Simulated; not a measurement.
**ScCu (Pm-3m): electronic heat capacity and spin susceptibility from the density of states**

Computed with DFT r2SCAN, scalar-relativistic, plane waves, PAW.

Settings: cutoff 500 eV, Γ-centred mesh 14×14×14 on the computed 2-atom cell, Gaussian smearing of 0.10 eV; no spin polarisation.

Relaxed cell: Pm-3m, a = 3.237 Å, b = 3.237 Å, c = 3.237 Å, α = 90.00°, β = 90.00°, γ = 90.00°, 2 atoms in the primitive cell. Whether it is the stable form of this composition wasn't checked.

The density of states at the Fermi level is 1.198 states/eV in the cell of 2 atoms (1 formula unit; both spins, tetrahedra on a 21×21×21 mesh).

Task: What Sommerfeld coefficient and Pauli susceptibility does this give?

Result: Per formula unit N(E_F) = 1.198 states/eV. γ = (π²/3) k_B² N(E_F) N_A = 2.357 mJ/(mol K²) per state/eV, so γ = 2.8 mJ/(mol K²), a mole of formula units. χ_P = μ_B² N(E_F) N_A = 3.23×10⁻⁵ emu/mol per state/eV gives 3.9×10⁻⁵ emu/mol. This is the bare band result: a measured γ of the same phase is as a rule larger by a factor 1 + λ from phonons and spin fluctuations, the spin part of χ is larger by the Stoner factor, and a measured χ also holds orbital and core terms. N(E_F) at one energy is sensitive to the mesh where the density of states has sharp peaks.

Cost: 1 run of about 0.53 core-minutes, on Arm Neoverse V1 (shared hosts).